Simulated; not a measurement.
Density of states of TaFeP (Pnma, a = 6.115 Å, b = 3.590 Å, c = 6.938 Å, α = 90.00°, β = 90.00°, γ = 90.00°), in states per eV and primitive cell, averaged over bins of 0.4 eV. Computed with an electronic-structure code, DFT PBE, scalar-relativistic, plane waves, PAW.

Settings: cutoff 420 eV, Γ-centred mesh 6×10×6 on the computed 12-atom cell, Gaussian smearing of 0.10 eV; no spin polarisation.

The cell is relaxed at this level. The states (both spins) are summed by tetrahedra on a 9×15×9 mesh at the self-consistent density. Energies are bin centres; the table starts no lower than −8 eV and ends at 6 eV, or lower where the solved bands end.

It is a metal at this level.

```csv
E − E_F (eV),total,Fe 3d,Ta 5d,P 3p,Ta 6s
-7.85,2.47,0.14,0.44,1.20,0.37
-7.45,6.59,0.59,1.23,3.13,0.80
-7.05,5.58,0.62,1.01,2.69,0.52
-6.65,3.72,0.49,0.72,1.79,0.26
-6.25,2.91,0.42,0.60,1.43,0.15
-5.85,6.05,0.89,1.35,3.09,0.29
-5.45,9.55,1.79,2.25,4.84,0.22
-5.05,13.32,2.70,2.86,7.14,0.14
-4.65,8.60,2.10,1.47,4.66,0.08
-4.25,1.00,0.25,0.17,0.52,0.02
-3.85,0.24,0.07,0.07,0.08,0.01
-3.45,6.44,2.33,2.91,0.50,0.31
-3.05,13.31,6.52,5.08,0.64,0.32
-2.65,13.67,7.32,4.36,0.65,0.21
-2.25,12.16,7.53,3.05,0.61,0.12
-1.85,10.50,6.95,2.57,0.33,0.08
-1.45,6.45,4.23,1.59,0.23,0.04
-1.05,18.62,14.24,2.87,0.53,0.09
-0.65,12.88,9.04,2.72,0.41,0.04
-0.25,5.42,3.27,1.71,0.18,0.01
0.15,4.38,2.32,1.72,0.15,0.01
0.55,10.33,5.33,4.01,0.55,0.04
0.95,7.94,3.46,3.54,0.50,0.04
1.35,8.52,2.63,4.70,0.53,0.10
1.75,9.69,2.47,5.54,0.76,0.20
2.15,6.62,1.55,3.75,0.55,0.18
2.55,8.86,1.51,5.31,0.83,0.32
2.95,7.23,1.08,4.26,0.85,0.23
3.35,5.73,0.77,2.42,0.80,0.35
3.75,8.59,1.10,3.52,1.59,0.63
4.15,8.44,1.05,3.42,1.95,0.65
4.55,8.43,0.84,3.06,2.08,0.71
4.95,5.27,0.41,1.80,1.28,0.54
5.35,5.42,0.32,1.46,1.13,0.94
5.75,5.70,0.29,1.33,1.11,1.02
```

The columns after the total are the main Löwdin projections on the occupied valence shells of the potentials; 6 others are left out. The rest of the total lies in those, in shells that are empty in the free atom, which aren't projected, and between the atoms.

Spin-orbit coupling is left out, which matters for the bands of heavy elements.

A ferromagnetic start lost its moments in a first run, so spin was left out; other magnetic orders weren't tried.

Whether TaFeP exists in this form wasn't checked.

Cost: 1 run of about 6.2 core-minutes, on Arm Neoverse V2 (shared hosts).